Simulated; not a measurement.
## Coordination and Zr-91 quadrupole coupling in Zr₅Sn₃

Cell: a Materials Project structure (computed, not necessarily an observed phase).

Space group P6_3/mcm (No. 193); a = 8.5236, c = 5.7977 Å, γ = 120.00°.

| site | Wyckoff | site symmetry | x | y | z |
| --- | --- | --- | --- | --- | --- |
| Zr1 | 4d | 3.2 | 0.3333 | 0.6667 | 0.0000 |
| Zr5 | 6g | m2m | 0.2493 | 0.0000 | 0.2500 |
| Sn | 6g | m2m | 0.6092 | 0.0000 | 0.2500 |

One atom of each set is listed.

Level of theory: DFT, PBE, plane waves and PAW, scalar-relativistic, 420 eV cutoff, Γ-centred 5×5×6 k-points, Fermi–Dirac smearing 0.05 eV.

Q(Zr-91) = -176.0 mb.

Task: Order the Zr environments from the weakest to the strongest quadrupole coupling.
A. Zr5: 5 Sn at 2.92–3.14 Å, 10 Zr at 3.57–3.68 Å
B. Zr1: 2 Zr at 2.90 Å, 6 Sn at 3.00 Å

Result: B (2.78 MHz, η = 0.00), A (23.5 MHz, η = 0.41).

An axis of threefold or higher order runs through Zr1, so V_zz lies along it and η is zero.

With no gap above 0.1 eV, as in a metal, the gradients can converge slowly in k. Without spin–orbit coupling (the program notes it for Sn and Zr) the gradients can shift by some per cent, and by up to a factor of two, as the program warns.

Cost: the run behind this (16 atoms in its input) needed 2.3 min of wall time on one thread of Intel Xeon at 2.5 GHz (Skylake/Cascade Lake), with a peak memory of 1.1 GiB. Command: `dft run input.yaml --threads 1 --pin off --max-ram 3072MiB --backend cpu --events-out ev --progress --plain --runs-dir out`. The host was shared with other jobs. The program was a development build.
